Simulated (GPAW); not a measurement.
# Hf (P6_3/mmc) in GPAW: a series of runs

Runs on Hf. Level: PBE. Tasks: relaxation of cell and atoms.

Everything below comes from runs of GPAW 26.7.0. Logs are shortened: lines on timing, memory, paths and dates and some standing lists are left out, and cuts for length are marked. The log counts tension as positive stress, the text compression.

## 1. The structure

Symmetry: P6_3/mmc, No. 194, hexagonal system. The conventional cell has a = 3.197 Å, b = 3.197 Å, c = 5.058 Å, α = 90.00°, β = 90.00°, γ = 120.00°. Hf (site symmetry -6m2) has 12 Hf at 3.13 to 3.20 Å as nearest neighbours.

## 2. Relaxation of cell and atoms, PBE, target pressure 20 GPa, at which the enthalpy is minimised

The input, run.py:

```python
from ase.filters import FrechetCellFilter
from ase.io import read, write
from ase.optimize import BFGS
from ase.units import GPa
from gpaw import GPAW, PW

atoms = read('POSCAR')

calc = GPAW(mode=PW(600),
            xc='PBE',
            kpts={'size': (10, 10, 5), 'gamma': True},
            occupations={'name': 'fermi-dirac', 'width': 0.05},
            nbands=24,
            convergence={'density': 1e-05, 'forces': 0.0001},
            maxiter=150,
            txt='gpaw.txt')
atoms.calc = calc
opt = BFGS(FrechetCellFilter(atoms, scalar_pressure=20 * GPa), trajectory='relax.traj', logfile='-')
done = opt.run(fmax=0.02, steps=60)
calc.write('gs.gpw')
write('result.traj', atoms)
print('Converged:', done)
print('Cell:', atoms.cell.cellpar().round(4))
print('Volume:', round(atoms.get_volume(), 4))
print(atoms.get_scaled_positions().round(5))
```

The input, POSCAR:

```
Hf
1.0
    3.1967000000      0.0000000000      0.0000000000
   -1.5983500000      2.7684234083      0.0000000000
    0.0000000000      0.0000000000      5.0578000000
Hf
2
Direct
    0.6666666667      0.3333333333      0.7500000000
    0.3333333333      0.6666666667      0.2500000000
```

Potentials or basis: GPAW PAW data sets (gpaw-data 1.2.1), pw.

On the command line:

```bash
> OMP_NUM_THREADS=1 python run.py
```

gpaw.txt:

```text
__  _  _
 | _ |_)|_||  |
 |__||  | ||/\| - 26.7.0

Input parameters:
  mode=PW(ecut=600.0),
  convergence={'density': 1e-05, 'forces': 0.0001},
  kpts=MonkhorstPack(size=(10, 10, 5), gamma=True),
  maxiter=150,
  nbands=24,
  occupations=Occupations(name='fermi-dirac', width=0.05),
  xc=XC(name='PBE')

Diagonalizing LCAO Hamiltonian
Converting LCAO to pw mode

           Hf

        Hf

Atoms  # Å, Bohr magnetons
|   | symbol |         x |        y |        z |    initial magnetic moments |
|---|--------|-----------|----------|----------|-----------------------------|
| 0 |     Hf |  1.598350 | 0.922808 | 3.793350 | ( 0.0000,  0.0000,  0.0000) |
| 1 |     Hf | -0.000000 | 1.845616 | 1.264450 | ( 0.0000,  0.0000,  0.0000) |

Unit cell  # Å
| periodic |         x |        y |        z |  lengths |     angles |
|----------|-----------|----------|----------|----------|------------|
|      yes |  3.196700 | 0.000000 | 0.000000 | 3.196700 |  90.000000 |
|      yes | -1.598350 | 2.768423 | 0.000000 | 3.196700 |  90.000000 |
|      yes |  0.000000 | 0.000000 | 5.057800 | 5.057800 | 120.000000 |

Number of symmetries: 12
Symmetry operations  # r_c * U_cc + t_c -> r_c
|    | kind |            matrix            |
|----|------|------------------------------|
|  0 |  σ   |  1, 1, 0,  0,-1, 0,  0, 0, 1 |
|  1 |  S6  |  1, 1, 0, -1, 0, 0,  0, 0,-1 |
|  2 |  E   |  1, 0, 0,  0, 1, 0,  0, 0, 1 |
|  3 |  C2  |  1, 0, 0, -1,-1, 0,  0, 0,-1 |
|  4 |  C2  |  0, 1, 0,  1, 0, 0,  0, 0,-1 |
|  5 |  C3  |  0, 1, 0, -1,-1, 0,  0, 0, 1 |
|  6 |  S6  |  0,-1, 0,  1, 1, 0,  0, 0,-1 |
|  7 |  σ   |  0,-1, 0, -1, 0, 0,  0, 0, 1 |
|  8 |  σ   | -1, 0, 0,  1, 1, 0,  0, 0, 1 |
[... 191 lines left out ...]
Atoms  # Å, Bohr magnetons
|   | symbol |         x |        y |        z |    initial magnetic moments |
|---|--------|-----------|----------|----------|-----------------------------|
| 0 |     Hf |  1.568428 | 0.905533 | 3.720616 | ( 0.0000,  0.0000,  0.0000) |
| 1 |     Hf | -0.000000 | 1.811065 | 1.240205 | ( 0.0000,  0.0000,  0.0000) |

Unit cell  # Å
| periodic |         x |        y |        z |  lengths |     angles |
|----------|-----------|----------|----------|----------|------------|
|      yes |  3.136857 | 0.000000 | 0.000000 | 3.136857 |  90.000000 |
|      yes | -1.568428 | 2.716598 | 0.000000 | 3.136857 |  90.000000 |
|      yes |  0.000000 | 0.000000 | 4.960821 | 4.960821 | 120.000000 |

Number of symmetries: 12
Symmetry operations  # r_c * U_cc + t_c -> r_c
|    | kind |            matrix            |
|----|------|------------------------------|
|  0 |  σ   |  1, 1, 0,  0,-1, 0,  0, 0, 1 |
|  1 |  S6  |  1, 1, 0, -1, 0, 0,  0, 0,-1 |
|  2 |  E   |  1, 0, 0,  0, 1, 0,  0, 0, 1 |
|  3 |  C2  |  1, 0, 0, -1,-1, 0,  0, 0,-1 |
|  4 |  C2  |  0, 1, 0,  1, 0, 0,  0, 0,-1 |
|  5 |  C3  |  0, 1, 0, -1,-1, 0,  0, 0, 1 |
|  6 |  S6  |  0,-1, 0,  1, 1, 0,  0, 0,-1 |
|  7 |  σ   |  0,-1, 0, -1, 0, 0,  0, 0, 1 |
|  8 |  σ   | -1, 0, 0,  1, 1, 0,  0, 0, 1 |
[... 190 lines left out ...]
Atoms  # Å, Bohr magnetons
|   | symbol |         x |        y |        z |    initial magnetic moments |
|---|--------|-----------|----------|----------|-----------------------------|
| 0 |     Hf |  1.524906 | 0.880405 | 3.616958 | ( 0.0000,  0.0000,  0.0000) |
| 1 |     Hf | -0.000000 | 1.760810 | 1.205653 | ( 0.0000,  0.0000,  0.0000) |

Unit cell  # Å
| periodic |         x |         y |        z |  lengths |     angles |
|----------|-----------|-----------|----------|----------|------------|
|      yes |  3.049813 |  0.000000 | 0.000000 | 3.049813 |  90.000000 |
|      yes | -1.524906 |  2.641215 | 0.000000 | 3.049813 |  90.000000 |
|      yes | -0.000000 | -0.000000 | 4.822611 | 4.822611 | 120.000000 |

Number of symmetries: 12
Symmetry operations  # r_c * U_cc + t_c -> r_c
|    | kind |            matrix            |
|----|------|------------------------------|
|  0 |  σ   |  1, 1, 0,  0,-1, 0,  0, 0, 1 |
|  1 |  S6  |  1, 1, 0, -1, 0, 0,  0, 0,-1 |
|  2 |  E   |  1, 0, 0,  0, 1, 0,  0, 0, 1 |
|  3 |  C2  |  1, 0, 0, -1,-1, 0,  0, 0,-1 |
|  4 |  C2  |  0, 1, 0,  1, 0, 0,  0, 0,-1 |
|  5 |  C3  |  0, 1, 0, -1,-1, 0,  0, 0, 1 |
|  6 |  S6  |  0,-1, 0,  1, 1, 0,  0, 0,-1 |
|  7 |  σ   |  0,-1, 0, -1, 0, 0,  0, 0, 1 |
|  8 |  σ   | -1, 0, 0,  1, 1, 0,  0, 0, 1 |
[... 113 lines left out ...]
SCF iterations
|iter     | |      energy | eigst |  dens |force |
|---------|-|-------------|-------|-------|------|
|iter:   1| |  -14.932946 | -0.10 |       |      |
|iter:   2| |  -14.884801 | -2.78 | -1.42 |      |
|iter:   3| |  -14.650604 | -1.70 | -1.45 |      |
|iter:   4| |  -14.660068 | -3.21 | -2.32 |      |
|iter:   5| |  -14.664611 | -4.51 | -2.64 |      |
|iter:   6| |  -14.664617c| -6.56 | -3.90 |      |
|iter:   7| |  -14.664617c| -8.30c| -4.39 |      |
|iter:   8| |  -14.664617c| -8.14c| -5.00c|      |
|iter:   9| |  -14.664617c| -8.57c| -5.42c|-3.17 |
|iter:  10| |  -14.664617c| -9.59c| -6.40c|-4.94c|

Converged in 10 steps
Energy contributions relative to reference atoms: (reference = -819772.230551)

Energy contributions:
  Kinetic:          38.155408
  Coulomb:         -32.797773
  Zero:             -0.977114
  External:          0.000000
  Xc:              -19.041875
  Entropy:          -0.006526
  Spinorbit:         0.000000
  ----------------------------
  Free energy:     -14.667880
  Extrapolated:    -14.664617
[... 31 lines left out ...]
Stress tensor  # eV/Ang^3
|         x |         y |         z |
|-----------|-----------|-----------|
| -0.130314 |  0.000000 |  0.000000 |
|  0.000000 | -0.130314 |  0.000000 |
|  0.000000 |  0.000000 | -0.134446 |

Forces  # eV/Ang
|        x |        y |        z |
|----------|----------|----------|
| -0.00000 | -0.00000 |  0.00002 |  # Hf   0
|  0.00000 |  0.00000 | -0.00002 |  # Hf   1

Interpolating wave functions to new cell

           Hf

        Hf

Atoms  # Å, Bohr magnetons
|   | symbol |         x |        y |        z |    initial magnetic moments |
|---|--------|-----------|----------|----------|-----------------------------|
| 0 |     Hf |  1.527951 | 0.882163 | 3.626116 | ( 0.0000,  0.0000,  0.0000) |
| 1 |     Hf | -0.000000 | 1.764326 | 1.208706 | ( 0.0000,  0.0000,  0.0000) |

Unit cell  # Å
| periodic |         x |         y |         z |  lengths |     angles |
|----------|-----------|-----------|-----------|----------|------------|
|      yes |  3.055902 | -0.000000 | -0.000000 | 3.055902 |  90.000000 |
|      yes | -1.527951 |  2.646489 | -0.000000 | 3.055902 |  90.000000 |
|      yes | -0.000000 | -0.000000 |  4.834822 | 4.834822 | 120.000000 |

Number of symmetries: 12
Symmetry operations  # r_c * U_cc + t_c -> r_c
|    | kind |            matrix            |
|----|------|------------------------------|
|  0 |  σ   |  1, 1, 0,  0,-1, 0,  0, 0, 1 |
|  1 |  S6  |  1, 1, 0, -1, 0, 0,  0, 0,-1 |
|  2 |  E   |  1, 0, 0,  0, 1, 0,  0, 0, 1 |
|  3 |  C2  |  1, 0, 0, -1,-1, 0,  0, 0,-1 |
|  4 |  C2  |  0, 1, 0,  1, 0, 0,  0, 0,-1 |
|  5 |  C3  |  0, 1, 0, -1,-1, 0,  0, 0, 1 |
|  6 |  S6  |  0,-1, 0,  1, 1, 0,  0, 0,-1 |
|  7 |  σ   |  0,-1, 0, -1, 0, 0,  0, 0, 1 |
|  8 |  σ   | -1, 0, 0,  1, 1, 0,  0, 0, 1 |
[... 189 lines left out ...]
Atoms  # Å, Bohr magnetons
|   | symbol |         x |        y |        z |    initial magnetic moments |
|---|--------|-----------|----------|----------|-----------------------------|
| 0 |     Hf |  1.527627 | 0.881976 | 3.626867 | ( 0.0000,  0.0000,  0.0000) |
| 1 |     Hf | -0.000000 | 1.763952 | 1.208955 | ( 0.0000,  0.0000,  0.0000) |

Unit cell  # Å
| periodic |         x |         y |         z |  lengths |     angles |
|----------|-----------|-----------|-----------|----------|------------|
|      yes |  3.055254 | -0.000000 | -0.000000 | 3.055254 |  90.000000 |
|      yes | -1.527627 |  2.645928 |  0.000000 | 3.055254 |  90.000000 |
|      yes | -0.000000 |  0.000000 |  4.835822 | 4.835822 | 120.000000 |

Number of symmetries: 12
Symmetry operations  # r_c * U_cc + t_c -> r_c
|    | kind |            matrix            |
|----|------|------------------------------|
|  0 |  σ   |  1, 1, 0,  0,-1, 0,  0, 0, 1 |
|  1 |  S6  |  1, 1, 0, -1, 0, 0,  0, 0,-1 |
|  2 |  E   |  1, 0, 0,  0, 1, 0,  0, 0, 1 |
|  3 |  C2  |  1, 0, 0, -1,-1, 0,  0, 0,-1 |
|  4 |  C2  |  0, 1, 0,  1, 0, 0,  0, 0,-1 |
|  5 |  C3  |  0, 1, 0, -1,-1, 0,  0, 0, 1 |
|  6 |  S6  |  0,-1, 0,  1, 1, 0,  0, 0,-1 |
|  7 |  σ   |  0,-1, 0, -1, 0, 0,  0, 0, 1 |
|  8 |  σ   | -1, 0, 0,  1, 1, 0,  0, 0, 1 |
[... 113 lines left out ...]
SCF iterations
|iter     | |      energy | eigst |  dens |force |
|---------|-|-------------|-------|-------|------|
|iter:   1| |  -14.696182 | -4.15 |       |      |
|iter:   2| |  -14.696181 | -7.19 | -3.63 |      |
|iter:   3| |  -14.696172c| -6.49 | -3.66 |      |
|iter:   4| |  -14.696172c| -8.06c| -4.50 |      |
|iter:   5| |  -14.696172c| -8.47c| -4.99 |      |
|iter:   6| |  -14.696172c| -9.25c| -5.92c|      |
|iter:   7| |  -14.696172c| -9.80c| -6.17c|-3.98 |
|iter:   8| |  -14.696172c|-10.39c| -6.58c|-5.12c|

Converged in 8 steps
Energy contributions relative to reference atoms: (reference = -819772.230551)

Energy contributions:
  Kinetic:          36.993329
  Coulomb:         -31.876062
  Zero:             -0.977419
  External:          0.000000
  Xc:              -18.832754
  Entropy:          -0.006530
  Spinorbit:         0.000000
  ----------------------------
  Free energy:     -14.699437
  Extrapolated:    -14.696172
[... 50 lines left out ...]
Atoms  # Å, Bohr magnetons
|   | symbol |         x |        y |        z |    initial magnetic moments |
|---|--------|-----------|----------|----------|-----------------------------|
| 0 |     Hf |  1.526336 | 0.881231 | 3.631749 | ( 0.0000,  0.0000,  0.0000) |
| 1 |     Hf | -0.000000 | 1.762461 | 1.210582 | ( 0.0000,  0.0000,  0.0000) |

Unit cell  # Å
| periodic |         x |        y |         z |  lengths |     angles |
|----------|-----------|----------|-----------|----------|------------|
|      yes |  3.052673 | 0.000000 | -0.000000 | 3.052673 |  90.000000 |
|      yes | -1.526336 | 2.643692 |  0.000000 | 3.052673 |  90.000000 |
|      yes | -0.000000 | 0.000000 |  4.842331 | 4.842331 | 120.000000 |

Number of symmetries: 12
Symmetry operations  # r_c * U_cc + t_c -> r_c
|    | kind |            matrix            |
|----|------|------------------------------|
|  0 |  σ   |  1, 1, 0,  0,-1, 0,  0, 0, 1 |
|  1 |  S6  |  1, 1, 0, -1, 0, 0,  0, 0,-1 |
|  2 |  E   |  1, 0, 0,  0, 1, 0,  0, 0, 1 |
|  3 |  C2  |  1, 0, 0, -1,-1, 0,  0, 0,-1 |
|  4 |  C2  |  0, 1, 0,  1, 0, 0,  0, 0,-1 |
|  5 |  C3  |  0, 1, 0, -1,-1, 0,  0, 0, 1 |
|  6 |  S6  |  0,-1, 0,  1, 1, 0,  0, 0,-1 |
|  7 |  σ   |  0,-1, 0, -1, 0, 0,  0, 0, 1 |
|  8 |  σ   | -1, 0, 0,  1, 1, 0,  0, 0, 1 |
[... 169 lines left out ...]
Stress tensor  # eV/Ang^3
|         x |         y |         z |
|-----------|-----------|-----------|
| -0.124929 |  0.000000 |  0.000000 |
|  0.000000 | -0.124929 |  0.000000 |
|  0.000000 |  0.000000 | -0.125037 |

Forces  # eV/Ang
|        x |        y |        z |
|----------|----------|----------|
|  0.00000 |  0.00000 |  0.00002 |  # Hf   0
| -0.00000 | -0.00000 | -0.00002 |  # Hf   1

# Writing to gs.gpw (mode='')
```

It took 2.3 min on 1 thread of Arm Neoverse V2, shared host; peak memory 0.29 GiB.

What came out:

```yaml
Free_energy: -14.6978 eV
Relaxed_volume: 19.54 Å³/atom
Relaxed_cell: a = 3.053 Å, b = 3.053 Å, c = 4.842 Å, α = 90.00°, β = 90.00°, γ = 120.00°
Space_group_after_relaxing_to_0.05_Å: P6_3/mmc (No. 194)
Energy_change_on_relaxing_the_enthalpy_is_what_falls: +168.1 meV/atom
Ionic_steps: 6
Pressure_after_relaxing: 20.0 GPa
Band_gap_on_the_k_mesh: none (metal or under the smearing width)
```

Step by step:
```tsv
step	energy change (eV)	largest force (eV/Å)	pressure (GPa)	volume (Å³)
1	0.0000	0.0000	0.91	44.76
2	0.0653	0.0000	7.94	42.27
3	0.3661	0.0000	21.10	38.85
4	0.3335	0.0001	19.94	39.10
5	0.3346	0.0000	19.98	39.09
6	0.3362	0.0000	20.02	39.08
```

Final structure:
```cif
data_structure
_symmetry_space_group_name_H-M 'P 1'
_symmetry_Int_Tables_number 1
_cell_length_a 3.0527
_cell_length_b 3.0527
_cell_length_c 4.8423
_cell_angle_alpha 90.000
_cell_angle_beta 90.000
_cell_angle_gamma 120.000
_cell_volume 39.08
loop_
_atom_site_label
_atom_site_type_symbol
_atom_site_fract_x
_atom_site_fract_y
_atom_site_fract_z
_atom_site_occupancy
Hf1 Hf 0.66667 0.33333 0.75000 1
Hf2 Hf 0.33333 0.66667 0.25000 1
```

Levels at points of the mesh, in eV from the Fermi level:
| k point | band 8 | band 9 | band 10 | band 11 | band 12 | band 13 | band 14 | band 15 | band 16 | band 17 |
| --- | --- | --- | --- | --- | --- | --- | --- | --- | --- | --- |
| (0.00, 0.00, 0.00) | -29.73 | -7.76 | -4.12 | 1.18 | 1.22 | 1.22 | 1.52 | 2.19 | 2.19 | 2.97 |
| (0.50, 0.50, 0.00) | -29.87 | -3.54 | -3.26 | -2.67 | -0.50 | 0.78 | 1.06 | 1.95 | 6.85 | 7.46 |

Caveat: the real-space grid changes only in steps as the cell moves. Spin-orbit coupling is left out, which matters for the levels of Hf.

## 3. Relaxation of cell and atoms, PBE, target pressure 30 GPa, at which the enthalpy is minimised

run.py: that of step 2 with these lines changed.

```diff
@@ -17,3 +17,3 @@
 atoms.calc = calc
-opt = BFGS(FrechetCellFilter(atoms, scalar_pressure=20 * GPa), trajectory='relax.traj', logfile='-')
+opt = BFGS(FrechetCellFilter(atoms, scalar_pressure=30 * GPa), trajectory='relax.traj', logfile='-')
 done = opt.run(fmax=0.02, steps=60)
```

POSCAR is that of step 2.

Potentials or basis: GPAW PAW data sets (gpaw-data 1.2.1), pw.

On the command line:

```bash
> OMP_NUM_THREADS=1 python run.py
```

Run time: 2.3 min. Hardware: 1 thread of Arm Neoverse V2, shared host; peak memory 0.29 GiB.

The run converged. Its results:

```yaml
Free_energy: -14.3860 eV
Relaxed_volume: 18.53 Å³/atom
Relaxed_cell: a = 2.996 Å, b = 2.996 Å, c = 4.770 Å, α = 90.00°, β = 90.00°, γ = 120.00°
Space_group_after_relaxing_to_0.05_Å: P6_3/mmc (No. 194)
Energy_change_on_relaxing_the_enthalpy_is_what_falls: +324.3 meV/atom
Ionic_steps: 6
Pressure_after_relaxing: 30.0 GPa
Band_gap_on_the_k_mesh: none (metal or under the smearing width)
```

The path:
| step | energy change (eV) | largest force (eV/Å) | pressure (GPa) | volume (Å³) |
| --- | --- | --- | --- | --- |
| 1 | 0.0000 | 0.0000 | 0.91 | 44.76 |
| 2 | 0.1426 | 0.0000 | 12.18 | 41.03 |
| 3 | 0.7211 | 0.0000 | 32.16 | 36.70 |
| 4 | 0.6432 | 0.0000 | 29.89 | 37.10 |
| 5 | 0.6448 | 0.0000 | 29.94 | 37.09 |
| 6 | 0.6486 | 0.0000 | 30.01 | 37.07 |

Final structure:
```
Hf
1.0
     2.99559    0.00000    0.00000
    -1.49779    2.59426    0.00000
     0.00000    0.00000    4.76990
Hf
2
Direct
  0.66667 0.33333 0.75000
  0.33333 0.66667 0.25000
```

Levels at points of the mesh, in eV from the Fermi level:
| k point | band 9 | band 10 | band 11 | band 12 | band 13 | band 14 | band 15 | band 16 |
| --- | --- | --- | --- | --- | --- | --- | --- | --- |
| (0.00, 0.00, 0.00) | -7.93 | -4.33 | 1.20 | 1.20 | 1.40 | 1.47 | 2.23 | 2.23 |
| (0.50, 0.50, 0.00) | -3.65 | -3.53 | -2.90 | -0.34 | 0.76 | 1.10 | 2.03 | 7.25 |

Caveat: the real-space grid changes only in steps as the cell moves; the volume moved by over 15 % at a fixed basis, so the end points are rough. The run has no spin-orbit coupling, so splittings on Hf are missing.
